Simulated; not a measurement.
The system is TiFe.

```
CELL_PARAMETERS angstrom
2.97600 0.00000 0.00000
0.00000 2.97600 0.00000
0.00000 0.00000 2.97600
ATOMIC_POSITIONS crystal
Fe 0.00000 0.00000 0.00000
Ti 0.50000 0.50000 0.50000
```

Base run:

| Item | Value |
| --- | --- |
| Program | unnamed code |
| Functional | PBEsol |
| Potentials or basis | built-in PAW |
| Cutoff | 420 eV (not typed: the program's choice for these potentials) |
| k mesh | 8 × 8 × 8 |
| Occupations | fermi-dirac, width 0.05 eV |
| Spin | collinear spin, ferromagnetic start |
| Starting moments | [3.75, 1.25] μB |
| Fixed moment | 5 μB |

Its results: pressure 27.9 GPa; site moments Fe +3.16; Ti +1.12 μB.

Q: After a change of settings the same cell gave: pressure 2.8 GPa; site moments Fe +2.04; Ti -0.09 μB. Which change was it?
A. fixed moment from 5 μB to 6 μB; moments at the start from [3.75, 1.25] to [4.5, 1.5]
B. fixed moment from 5 μB to 1 μB; moments at the start from [3.75, 1.25] to [0.75, 0.25]
C. fixed moment from 5 μB to 3 μB; moments at the start from [3.75, 1.25] to [2.25, 0.75]
D. fixed moment from 5 μB to 2 μB; moments at the start from [3.75, 1.25] to [1.5, 0.5]

A: D.

Caveats: the total moment is fixed, so each spin has its own Fermi level; the PAW data sets come from PBE, with cores solved anew for the run's functional, which leaves a small shift of forces and pressure; the thresholds are loose for stress.

Cost: 7 timed runs behind this (PBEsol single point; inputs of 2 atoms) needed 1.2 to 1.9 s of wall time each (median 1.3 s), on 2 threads of Arm Neoverse V2. Launch command: `dft run input.yaml --threads 2 --pin off --max-ram 5632MiB --backend cpu --events-out ev --progress --plain --runs-dir out`. The hosts were shared, so the times are rough. The program was a development build.
